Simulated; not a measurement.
**How settings move the results for AgI**

```xyz
2
Lattice="0.0000 3.2365 3.2365 3.2365 0.0000 3.2365 3.2365 3.2365 0.0000" Properties=species:S:1:pos:R:3 pbc="T T T"
Ag    0.0000    0.0000    0.0000
I     4.8548    4.8548    4.8548
```

Atoms are numbered in the order listed.

The conventional cell has a = 6.473 Å, b = 6.473 Å, c = 6.473 Å, α = 90.00°, β = 90.00°, γ = 90.00°. Ag (atom 1) has 4 I at 2.80 Å as nearest neighbours. I (atom 2) has 4 Ag at 2.80 Å as nearest neighbours.

The cell is COD entry 9008829, as deposited and not checked against the literature; nothing was relaxed. It differs from other determinations.

No spin–orbit coupling, which matters for the heavy atoms here.

These are results of DFT, PBE, PAW with the program's default frozen-core files, scalar-relativistic, not measurements.

Numerical set-up: a Γ-centred 7×7×7 k mesh, Fermi–Dirac smearing of 0.01 eV, cutoff 420 eV, no spin polarisation. One setting is then changed at a time.

P includes the program's estimate of the Pulay (finite-basis) term, listed apart; without it the pressure would be far more sensitive to the cutoff.

```
PAW cutoff (eV)  free energy less the base's (meV/atom)  P (GPa)  Pulay term in P (GPa)  gap on the mesh (eV)
     420 (base)                                     0.0     2.23                   0.03                 1.339
            250                                    1150     2.73                  41.18                 1.372
            300                                    91.2     2.27                   4.91                 1.346
            350                                     3.3     2.24                   0.26                 1.340
            600                                    -1.7     2.23                   0.00                 1.340
            800                                    -1.8     2.23                   0.00                 1.340
```

Cost: 6 timed runs behind this (inputs of 2 atoms) took 1.4 to 30 s of wall time each (median 2.1 s), on one thread of AMD EPYC 9R45 (Zen 5) or Intel Xeon Platinum 8259CL (Skylake/Cascade Lake). Launch command: `dft run input.yaml --threads 1 --pin off --max-ram 2048MiB --backend cpu --events-out ev --progress --plain --runs-dir out`. The hosts were shared, and the program was a development build.
